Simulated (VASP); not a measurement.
**SrGaSnH under changes of volume**

One of the cells (23.039 Å³/atom); the others are scaled copies at fixed shape and fractional positions:

```
CELL_PARAMETERS angstrom
4.51259 0.00000 0.00000
-2.25629 3.90802 0.00000
0.00000 0.00000 5.22558
ATOMIC_POSITIONS crystal
Sn 0.33333 0.66667 0.45210
Sr 0.00000 0.00000 0.00000
Ga 0.66667 0.33333 0.60060
H 0.66667 0.33333 0.93660
```

* Program: VASP 6.6.1
* Functional: PBE
* Potentials or basis: VASP PAW PBE potentials, release 64 (Sn_d, Sr_sv, Ga_d, H)
* Cutoff: 520 eV
* k mesh: 7 × 7 × 5
* Occupations: fermi-dirac, width 0.05 eV
* Spin: no spin polarisation

| volume (Å³/atom) | energy over the lowest point (meV/atom) | pressure (GPa) | gap on the mesh (eV) | largest force (eV/Å) |
| --- | --- | --- | --- | --- |
| 21.232 | 12.26 | 3.2 | 0.59 | 0.173 |
| 21.683 | 4.85 | 2.0 | 0.57 | 0.116 |
| 22.135 | 0.55 | 1.0 | 0.54 | 0.064 |
| 23.039 | 0.00 | -0.8 | 0.49 | 0.037 |
| 23.490 | 3.20 | -1.5 | 0.46 | 0.068 |
| 23.942 | ? | ? | ? | ? |

Question: What does the run at 23.942 Å³/atom give?

Answer: Energy over the lowest point 8.39 meV/atom; pressure -2.2 GPa; gap on the mesh 0.41 eV; largest force 0.105 eV/Å.

Worked out: A Birch-Murnaghan fit of order 3 (a polynomial in V^(-2/3)) to the other rows has its minimum at 22.63 Å³/atom with B0 = V·E''(V) = 44 GPa and B' = 4.6 at fixed shape and positions, which overstates the stiffness. It gives 8.40 meV/atom at 23.942 Å³/atom, against the run's 8.39, and -dE/dV = -2.2 GPa, against -2.2. A straight line through the other rows of the gap, of slope -1.29 eV per unit of ln V, extrapolates to 0.44 eV, against the run's 0.41.

Energies are extrapolated to zero smearing.

Caveats: spin-orbit coupling is left out, which moves the levels of the heavy elements; an odd mesh through Γ misses points on the zone boundary, where band edges often lie.

Cost: 6 timed runs behind this (PBE equation of state; inputs of 4 atoms) took 62 to 72 s of wall time each (median 66 s), on one MPI rank of Intel Xeon Platinum 8488C (Sapphire Rapids). Launch command: `mpirun -np 1 vasp_std > vasp.out`. The hosts were shared, so the times are rough.
